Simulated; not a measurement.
Crystal: FePt3 (Isoferroplatinum).

```
CELL_PARAMETERS angstrom
3.86400 0.00000 0.00000
0.00000 3.86400 0.00000
0.00000 0.00000 3.86400
ATOMIC_POSITIONS crystal
Pt 0.50000 0.50000 0.00000
Pt 0.50000 0.00000 0.50000
Pt 0.00000 0.50000 0.50000
Fe 0.00000 0.00000 0.00000
```

Program: an electronic-structure code. Alike in all runs: potentials or basis built-in PAW; cell as given; cutoff (eV) 420.

Q: Order these runs on this cell by their pressure, lowest first.
A. level PBEsol; spin non-collinear, ferromagnetic start, SOC; k mesh 5 × 5 × 5; smearing fermi-dirac 0.05 eV; points for each segment of the path 14
B. level RPBE; spin collinear, ferromagnetic start; k mesh 7 × 7 × 7; smearing fermi-dirac 0.05 eV; points for each segment of the path 14
C. level PBE; spin collinear, ferromagnetic start; k mesh 7 × 7 × 7; smearing gaussian 0.027 eV

A: A (-1.3 GPa), C (9.7 GPa), B (14.1 GPa).

Caveats: the PAW data sets come from PBE, with cores solved anew for the run's functional, which leaves a small shift of forces and pressure (some runs); the thresholds are loose for stress (some runs).

Timing: 3 timed runs behind this (inputs of 4 atoms) took 2.8 to 58 s of wall time each, on 2 threads of Intel Xeon 6975P-C (Granite Rapids) or Intel Xeon Platinum 8175M (Skylake/Cascade Lake). The hosts were shared, so the times are rough. The program was a development build.
